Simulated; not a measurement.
NiPt:

```
CELL_PARAMETERS angstrom
2.70994 0.00000 0.00000
0.00000 2.70994 0.00000
0.00000 0.00000 3.57832
ATOMIC_POSITIONS crystal
Pt 0.00000 0.00000 0.00000
Ni 0.50000 0.50000 0.50000
```

The cell comes from a database or a generator and needn't be the stable form of this composition.

- Program: an electronic-structure code
- Task: relaxation of cell and atoms
- Functional: revPBE
- Dispersion: D3(BJ)
- Potentials or basis: built-in PAW
- Cutoff: 420 eV (not typed: the program's choice for these potentials)
- k mesh: 10 × 10 × 8
- Occupations: fermi-dirac, width 0.05 eV
- Spin: collinear spin, ferromagnetic start
- Starting moments: [0.0, 1.0] μB

At the start: volume 13.14 Å³/atom.

How do energy, volume and symmetry change on relaxing?

It ends after 6 steps and the volume is 12.80 Å³/atom (-2.6 %); space group P4/mmm (No. 123, to 0.05 Å); moment 1.09 μB per cell.

Step by step:
```tsv
step	energy change (eV)	largest force (eV/Å)	volume (Å³)
1	0.0000	0.0000	26.28
2	-0.0124	0.0000	25.45
3	-0.0132	0.0000	25.61
4	-0.0132	0.0000	25.60
5	-0.0133	0.0000	25.59
6	-0.0128	0.0000	25.59
```

Final structure:
```cif
data_structure
_symmetry_space_group_name_H-M 'P 1'
_symmetry_Int_Tables_number 1
_cell_length_a 2.6892
_cell_length_b 2.6892
_cell_length_c 3.5389
_cell_angle_alpha 90.000
_cell_angle_beta 90.000
_cell_angle_gamma 90.000
_cell_volume 25.59
loop_
_atom_site_label
_atom_site_type_symbol
_atom_site_fract_x
_atom_site_fract_y
_atom_site_fract_z
_atom_site_occupancy
Pt1 Pt 0.00000 0.00000 0.00000 1
Ni1 Ni 0.50000 0.50000 0.50000 1
```

Caveat: the plane-wave basis is chosen anew once the cell has moved, so the energies of steps on either side of that aren't comparable; pairwise dispersion overbinds metals, which lowers pressure and volume; the PAW data sets come from PBE, with cores solved anew for the run's functional, which leaves a small shift of forces and pressure.

Time and hardware: the revPBE+D3(BJ) cell relaxation behind this (2 atoms in its input) took 88 s of wall time on 2 threads of Intel Xeon at 2.5 GHz (Skylake/Cascade Lake), with a peak memory of 0.45 GiB. Command: `dft run input.yaml --threads 2 --pin off --max-ram 5632MiB --backend cpu --events-out ev --progress --plain --runs-dir out`. The host was shared with other jobs. The program was a development build.
